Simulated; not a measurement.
NbH2:

```
Nb H
1.0
     0.00000    2.28150    2.28150
     2.28150    0.00000    2.28150
     2.28150    2.28150    0.00000
Nb H
1 2
Cartesian
  0.0000 0.0000 0.0000
  3.4223 3.4223 3.4223
  1.1407 1.1407 1.1407
```

```yaml
Program: an electronic-structure code
Task: single point
Functional: PBE
Potentials_or_basis: all-electron LAPW, scalar-relativistic
Cutoff: 275 eV (chosen from the basis error)
Basis_error_allowed: 0.001 eV/atom
k_mesh: 10 × 10 × 10
Occupations: fermi-dirac, width 0.05 eV
Spin: no spin polarisation
```

On this cell: pressure -0.5 GPa; largest force zero by symmetry; band gap on the k mesh none (metal or under the smearing width).

The same run follows on a disturbed copy (atoms moved at random, drawn with an rms of 0.05 Å):

```
CELL_PARAMETERS angstrom
0.00000 2.28150 2.28150
2.28150 0.00000 2.28150
2.28150 2.28150 0.00000
ATOMIC_POSITIONS crystal
Nb 0.01677 0.99267 0.00338
H 0.75739 0.73984 0.74949
H 0.24465 0.25261 0.24535
```

Question: What does the disturbed cell give?

Answer: The energy (extrapolated to zero smearing) moves by +5.2 meV/atom; pressure -0.2 GPa; largest force 0.457 eV/Å; band gap on the k mesh none (metal or under the smearing width).

Forces in eV/Å, atoms in the order of the input:
```
Nb  -0.063 -0.396 -0.218
H    0.067  0.081  0.108
H   -0.004  0.315  0.110
```

Stress tensor (GPa, compression positive):
```
-0.10  0.01  1.29
 0.01 -0.35 -0.44
 1.29 -0.44 -0.17
```

Cost: of two timed runs behind this (PBE single point; inputs of 3 atoms), the shorter took 2.2 s of wall time and the longer 30 s, on 2 threads of Intel Xeon 6975P-C (Granite Rapids). Launch command: `dft run input.yaml --threads 2 --pin off --max-ram 6144MiB --backend cpu --events-out ev --progress --plain --runs-dir out`. The hosts were shared with other jobs. The program was a development build.
